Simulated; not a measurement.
LuSb:

```xyz
2
Lattice="0.0000 3.0393 3.0393 3.0393 0.0000 3.0393 3.0393 3.0393 0.0000" Properties=species:S:1:pos:R:3 pbc="T T T"
Lu    0.0000    0.0000    0.0000
Sb    3.0393    3.0393    3.0393
```

The cell is a database's computed one.

* Program: an electronic-structure code
* Task: single point
* Functional: PBEsol
* Potentials or basis: built-in PAW
* Cutoff: 420 eV (not typed: the program's choice for these potentials)
* k mesh: 8 × 8 × 8
* Occupations: fermi-dirac, width 0.05 eV
* Spin: no spin polarisation

On this cell: pressure -2.5 GPa; largest force zero by symmetry; band gap on the k mesh none (metal or under the smearing width).

The same run follows on a disturbed copy (atoms moved at random, drawn with an rms of 0.05 Å):

```
Lu Sb
1.0
     0.00000    3.03933    3.03933
     3.03933    0.00000    3.03933
     3.03933    3.03933    0.00000
Lu Sb
1 1
Direct
  0.00098 0.99468 0.00556
  0.49216 0.50005 0.50935
```

Question: What changes?

Answer: The energy (extrapolated to zero smearing) moves by +1.3 meV/atom; pressure -2.5 GPa; largest force 0.159 eV/Å; band gap on the k mesh none (metal or under the smearing width).

Forces in eV/Å, atoms in the order of the input:
```
Lu   0.133 -0.073 -0.050
Sb  -0.133  0.073  0.050
```

Caveats: the PAW data sets come from PBE, with cores solved anew for the run's functional, which leaves a small shift of forces and pressure.

Of two timed runs behind this (PBEsol single point; inputs of 2 atoms), the shorter took 1.6 s of wall time and the longer 21 s, on 2 threads of Arm Neoverse V2. Launch command: `dft run input.yaml --threads 2 --pin off --max-ram 5632MiB --backend cpu --events-out ev --progress --plain --runs-dir out`. The hosts were shared with other jobs. The program was a development build.
